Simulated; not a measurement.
Crystal: SbAs.

```
Sb As
1.0
     2.03271    1.17359    3.71659
    -2.03271    1.17359    3.71659
     0.00000   -2.34718    3.71659
Sb As
1 1
Direct
  0.77090 0.77090 0.77090
  0.22910 0.22910 0.22910
```

The cell is a database's computed one.

Program: an electronic-structure code. Alike in all runs: task single point; level PBE; potentials or basis all-electron LAPW, scalar-relativistic; no spin polarisation; cell as given. Hardware: 1 thread of Arm Neoverse V2, on a shared host.

Question: Order these runs on this cell by their wall time, lowest first.
A. k mesh 8 × 8 × 8; cutoff (eV) 251; smearing gaussian 0.026 eV; basis error allowed 0.001 eV/atom; mesh quality not flagged
B. k mesh 5 × 5 × 5; cutoff (eV) 231; smearing fermi-dirac 0.06 eV; basis error allowed 0.002 eV/atom; mesh quality coarse
C. k mesh 3 × 3 × 3; cutoff (eV) 231; smearing fermi-dirac 0.04 eV; basis error allowed 0.002 eV/atom; mesh quality coarse

Answer: C (2.8 s), B (7 s), A (23 s).

Caveats: some runs use coarse meshes.
